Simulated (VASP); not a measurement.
# GaAs (P6_3mc) in VASP: Born charges and dielectric tensor with LDA

Aim: the Born charges and dielectric tensor of GaAs with LDA.

Everything below comes from runs of VASP 6.6.1. Logs are shortened: lines on timing, memory, paths and dates and some standing lists are left out, and cuts for length are marked.

## Step 1: Starting point

The structure is hexagonal, space group P6_3mc (No. 186). The conventional cell has a = 3.954 Å, b = 3.954 Å, c = 6.520 Å, α = 90.00°, β = 90.00°, γ = 120.00°. Ga (site symmetry 3m) is surrounded by 4 As at 2.43 to 2.44 Å. As (site symmetry 3m) has 4 Ga at 2.43 to 2.44 Å as nearest neighbours.

Measurements of this composition are mostly on another form, of space group No. 216.

## Step 2: Born charges and dielectric tensor, LDA

The input, INCAR:

```
SYSTEM = GaAs
PREC = Accurate
ENCUT = 350
EDIFF = 1E-8
ISMEAR = 0
SIGMA = 0.02
LREAL = .FALSE.
LASPH = .TRUE.
NELM = 100
ALGO = Fast
ISIF = 2
LWAVE = .FALSE.
LCHARG = .FALSE.
GGA = CA
LEPSILON = .TRUE.
IBRION = 8
NSW = 1
```

The input, KPOINTS:

```
regular mesh
0
G
  12 12 6
  0 0 0
```

The input, POSCAR:

```
GaAs
1.0
    3.9535700000      0.0000000000      0.0000000000
   -1.9767800000      3.4238900000      0.0000000000
    0.0000000000      0.0000000000      6.5200700000
Ga As
2 2
Direct
    0.3333300000      0.6666700000      0.0000500000
    0.6666700000      0.3333300000      0.5000500000
    0.3333300000      0.6666700000      0.3739500000
    0.6666700000      0.3333300000      0.8739500000
```

Potentials or basis: VASP PAW LDA potentials, release 64 (Ga_d, As).

Run with:

```console
> cat potpaw_LDA.64/Ga_d/POTCAR potpaw_LDA.64/As/POTCAR > POTCAR
> mpirun -np 1 vasp_std > vasp.out
```

OUTCAR:

```text
SYSTEM = GaAs
   PREC = Accurate
   ENCUT = 350
   EDIFF = 1E-8
   ISMEAR = 0
   LREAL = .FALSE.
   LASPH = .TRUE.
   NELM = 100
   ISIF = 2
   GGA = CA
   LEPSILON = .TRUE.
   IBRION = 8
   NSW = 1

 ion  position               nearest neighbor table
   1  0.333  0.667  0.000-   4 2.43   4 2.43   4 2.43   3 2.44
   2  0.667  0.333  0.500-   3 2.43   3 2.43   3 2.43   4 2.44
   3  0.333  0.667  0.374-   2 2.43   2 2.43   2 2.43   1 2.44
   4  0.667  0.333  0.874-   1 2.43   1 2.43   1 2.43   2 2.44

  LATTYP: Found a hexagonal cell.
 ALAT       =     3.9535700000
 C/A-ratio  =     1.6491601262

  Lattice vectors:

 A1 = (   3.9535700000,   0.0000000000,   0.0000000000)
 A2 = (  -1.9767800000,   3.4238900000,   0.0000000000)
 A3 = (   0.0000000000,   0.0000000000,   6.5200700000)

Analysis of symmetry for initial positions (statically):
=====================================================================
 Subroutine PRICEL returns:
 Original cell was already a primitive cell.

 Routine SETGRP: Setting up the symmetry group for a
 hexagonal supercell.

 Subroutine GETGRP returns: Found  4 space group operations
 (whereof  2 operations were pure point group operations)
 out of a pool of 24 trial point group operations.

The static configuration has the point symmetry C_1h.
 The point group associated with its full space group is C_2v.

Analysis of symmetry for dynamics (positions and initial velocities):
=====================================================================
 Subroutine PRICEL returns:
 Original cell was already a primitive cell.

 Routine SETGRP: Setting up the symmetry group for a
 hexagonal supercell.

 Subroutine GETGRP returns: Found  4 space group operations
 (whereof  2 operations were pure point group operations)
 out of a pool of 24 trial point group operations.

The dynamic configuration has the point symmetry C_1h.
 The point group associated with its full space group is C_2v.

 Subroutine INISYM returns: Found  4 space group operations
 (whereof  2 operations are pure point group operations),
 and found     1 'primitive' translations

----------------------------------------------------------------------------------------

                                     Primitive cell

  volume of cell :      88.2595

  direct lattice vectors                    reciprocal lattice vectors
     3.953570000  0.000000000  0.000000000     0.252935954  0.146032359  0.000000000
    -1.976780000  3.423890000  0.000000000     0.000000000  0.292065458  0.000000000
     0.000000000  0.000000000  6.520070000     0.000000000  0.000000000  0.153372586

  length of vectors
     3.953570000  3.953565720  6.520070000     0.292065142  0.292065458  0.153372586

  position of ions in fractional coordinates (direct lattice)
     0.333330000  0.666670000  0.000050000
     0.666670000  0.333330000  0.500050000
     0.333330000  0.666670000  0.373950000
     0.666670000  0.333330000  0.873950000

  ion indices of the primitive-cell ions
   primitive index   ion index
                 1           1
                 2           2
                 3           3
[... 792 lines left out ...]
     0.00000  0.00000 -0.93652

[... ionic steps 4 to 9 ...]

--------------------------------------- Ionic step       10  -------------------------------------------

------------------------ aborting loop because EDIFF is reached ----------------------------------------

[... ionic steps 11 to 11 ...]

--------------------------------------- Ionic step       12  -------------------------------------------

 Free energy of the ion-electron system (eV)
  ---------------------------------------------------
  ---------------------------------------------------
  free energy    TOTEN  =        -0.05597167 eV

  energy without entropy =       -0.05597167

------------------------ aborting loop because EDIFF is reached ----------------------------------------

 INTERNAL STRAIN TENSOR  FOR ION    3  DIRECTION 3   (eV/Angst):
 -----------------------------------------------------------------------------
     4.56477 -0.03003 -0.04832
    -0.03003  4.53008  0.02790
     0.08575 -0.04951 -8.02713

 MACROSCOPIC STATIC DIELECTRIC TENSOR (including local field effects in DFT)
 ------------------------------------------------------
          16.602989    -0.000680     0.000000
          -0.000680    16.602156     0.000000
           0.000000     0.000000    14.861692
 ------------------------------------------------------

 PIEZOELECTRIC TENSOR (including local field effects)  for field in x, y, z        (e  Angst)
          XX          YY          ZZ          XY          YZ          ZX
  --------------------------------------------------------------------------------
  x     0.00000     0.00000     0.00000     0.00000     0.00010     2.41759
  y    -0.00000     0.00000     0.00000     0.00000     2.41769     0.00010
  z     2.33148     2.33146    -5.15904    -0.00001     0.00000     0.00000

 PIEZOELECTRIC TENSOR (including local field effects)  for field in x, y, z        (C/m^2)
          XX          YY          ZZ          XY          YZ          ZX
  --------------------------------------------------------------------------------
  x     0.00000     0.00000     0.00000     0.00000     0.00002     0.43887
  y    -0.00000     0.00000     0.00000     0.00000     0.43888     0.00002
  z     0.42323     0.42323    -0.93652    -0.00000     0.00000     0.00000

 BORN EFFECTIVE CHARGES (including local field effects) (in |e|, cummulative output)
 ---------------------------------------------------------------------------------
 ion    1
    1     1.91671    -0.00000     0.00002
    2    -0.00000     1.91670    -0.00001
    3    -0.00002     0.00001     2.13477
 ion    2
    1     1.91671    -0.00000    -0.00002
    2    -0.00000     1.91670     0.00001
    3     0.00002    -0.00001     2.13477
 ion    3
    1    -1.91671     0.00000     0.00000
    2     0.00000    -1.91670    -0.00000
    3    -0.00003     0.00002    -2.13477
 ion    4
    1    -1.91671     0.00000    -0.00000
    2     0.00000    -1.91670     0.00000
    3     0.00003    -0.00002    -2.13477

 INTERNAL STRAIN TENSOR FOR ION    4 for displacements in x,y,z  (eV/Angst):
          X           Y           Z          XY          YZ          ZX
  --------------------------------------------------------------------------------
  x     0.00710    -0.00633     0.00138     6.84572     0.03887     5.14203
  y     7.11547    -7.11589    -0.00080    -0.44752     4.73187    -0.01970
  z     4.56477     4.53008    -8.02713    -0.03003     0.04951     0.04832

 SECOND DERIVATIVES (NOT SYMMETRIZED)
 ------------------------------------
               1X          1Y          1Z          2X          2Y          2Z          3X          3Y          3Z          4X          4Y          4Z
  1X    -9.459262   -0.000852   -0.000064   -0.328295   -0.000037   -0.000510    0.645514   -0.000995   -0.000319    9.142044    0.001884    0.000893
  1Y    -0.000852   -9.460219    0.000037   -0.000037   -0.328337    0.000295   -0.000995    0.644363    0.000184    0.001884    9.144193   -0.000515
  1Z    -0.001114    0.000643  -11.159913    0.000707   -0.000408    1.618468   -0.000007    0.000004    5.751081    0.000415   -0.000239    3.790364
  2X    -0.328295   -0.000037    0.000510   -9.459262   -0.000852    0.000064    9.142044    0.001884   -0.000893    0.645514   -0.000995    0.000319
  2Y    -0.000037   -0.328337   -0.000295   -0.000852   -9.460219   -0.000037    0.001884    9.144193    0.000515   -0.000995    0.644363   -0.000184
  2Z    -0.000707    0.000408    1.618468    0.001114   -0.000643  -11.159913   -0.000415    0.000239    3.790364    0.000007   -0.000004    5.751081
  3X     0.606412   -0.000214   -0.000648    9.100157    0.001121   -0.000100   -9.706502   -0.002096    0.001122   -0.000068    0.001190   -0.000373
  3Y    -0.000214    0.606163    0.000374    0.001121    9.101425    0.000058   -0.002096   -9.708895   -0.000648    0.001190    0.001306    0.000215
  3Z    -0.001210    0.000699    5.709403   -0.001232    0.000711    3.816650    0.001616   -0.000933  -11.654670    0.000826   -0.000477    2.128618
  4X     9.100157    0.001121    0.000100    0.606412   -0.000214    0.000648   -0.000068    0.001190    0.000373   -9.706502   -0.002096   -0.001122
  4Y     0.001121    9.101425   -0.000058   -0.000214    0.606163   -0.000374    0.001190    0.001306   -0.000215   -0.002096   -9.708895    0.000648
  4Z     0.001232   -0.000711    3.816650    0.001210   -0.000699    5.709403   -0.000826    0.000477    2.128618   -0.001616    0.000933  -11.654670

 Eigenvectors and eigenvalues of the dynamical matrix
 ----------------------------------------------------

   1 f  =    8.122957 THz    51.038043 2PiTHz  270.952675 cm-1    33.593835 meV
             X         Y         Z           dx          dy          dz
     -0.000016  2.282605  0.000326    -0.257573   -0.440089    0.000001
      1.976806  1.141285  3.260361    -0.257573   -0.440089   -0.000001
     -0.000016  2.282605  2.438180     0.247446    0.422786   -0.000002
      1.976806  1.141285  5.698215     0.247446    0.422786    0.000002
[... 71 lines left out ...]
  12 f/i=    0.016861 THz     0.105941 2PiTHz    0.562426 cm-1     0.069732 meV
             X         Y         Z           dx          dy          dz
     -0.000016  2.282605  0.000326    -0.424499    0.244495    0.000001
      1.976806  1.141285  3.260361    -0.424499    0.244495   -0.000001
     -0.000016  2.282605  2.438180    -0.441873    0.254502   -0.000006
      1.976806  1.141285  5.698215    -0.441873    0.254502    0.000006

--------------------------------------------------------------------------------------------------------

 MACROSCOPIC STATIC DIELECTRIC TENSOR IONIC CONTRIBUTION
 ------------------------------------------------------
           1.545499    -0.000148    -0.000000
          -0.000148     1.545324    -0.000000
          -0.000000    -0.000000     1.960070
 ------------------------------------------------------

 ELASTIC MODULI CONTR FROM IONIC RELAXATION (kBar)
 Direction    XX          YY          ZZ          XY          YZ          ZX
 --------------------------------------------------------------------------------
 XX        -269.0519    111.5999    139.0262     11.9968     -0.0000     -0.0000
 YY         111.5999   -268.9301    138.8601    -11.8926      0.0000      0.0000
 ZZ         139.0262    138.8601   -245.3151     -0.1435     -0.0000     -0.0000
 XY          11.9968    -11.8926     -0.1435   -176.9604      0.0000      0.0000
 YZ          -0.0000      0.0000     -0.0000     -0.0000    -83.2958     -0.4345
 ZX          -0.0000      0.0000     -0.0000     -0.0000     -0.4345    -96.5567
 --------------------------------------------------------------------------------

 PIEZOELECTRIC TENSOR IONIC CONTR  for field in x, y, z        (C/m^2)
          XX          YY          ZZ          XY          YZ          ZX
  --------------------------------------------------------------------------------
  x    -0.00000     0.00000    -0.00000     0.00000    -0.00251    -0.36348
  y    -0.00000     0.00000    -0.00000    -0.00000    -0.33756     0.00101
  z    -0.36970    -0.36942     0.65248     0.00024     0.00000     0.00000
```

Wall time 50 min (1 thread of Intel Xeon Platinum 8488C (Sapphire Rapids), shared host); peak memory 1.1 GiB.

What came out:

```yaml
Band_gap_on_the_k_mesh: 0.51 eV, direct
Electronic_dielectric_tensor_diagonal: 16.60, 16.60, 14.86
Born_charges_mean_of_the_diagonal: Ga +1.99; As -1.99 e
Highest_phonon_frequency_at_Γ_LO-TO_splitting_left_out: 271 cm⁻¹
```

Levels at points of the mesh, in eV from the valence-band top:
```csv
k point,band 16,band 17,band 18,band 19,band 20,band 21
"(0.00, 0.00, 0.00)",-0.20,0.00,0.00,0.51,0.64,3.41
"(0.50, 0.00, 0.00)",-2.84,-2.56,-1.28,1.18,2.26,3.69
"(0.50, 0.50, 0.00)",-2.84,-2.56,-1.28,1.18,2.26,3.69
"(0.00, 0.00, 0.50)",-0.75,-0.75,-0.75,1.40,1.40,4.26
"(0.50, 0.00, 0.50)",-2.31,-2.19,-2.19,1.17,1.17,2.81
"(0.50, 0.50, 0.50)",-2.31,-2.19,-2.19,1.17,1.17,2.81
```

Phonon frequencies in cm⁻¹ (negative: imaginary):
```csv
q point,frequencies
"(0.000, 0.000, 0.000)",-1 -1 0 59 59 207 239 260 260 268 271 271
```

Electronic dielectric tensor:
```
16.60  0.00  0.00
 0.00 16.60  0.00
 0.00  0.00 14.86
```

Born effective charge tensors (e):
atom 1, Ga
```
1.92 0.00 0.00
0.00 1.92 0.00
0.00 0.00 2.13
```
atom 2, Ga
```
1.92 0.00 0.00
0.00 1.92 0.00
0.00 0.00 2.13
```
atom 3, As
```
-1.92  0.00  0.00
 0.00 -1.92  0.00
 0.00  0.00 -2.13
```
atom 4, As
```
-1.92  0.00  0.00
 0.00 -1.92  0.00
 0.00  0.00 -2.13
```

Caveat: the gap is small at this level, which inflates the dielectric constant.
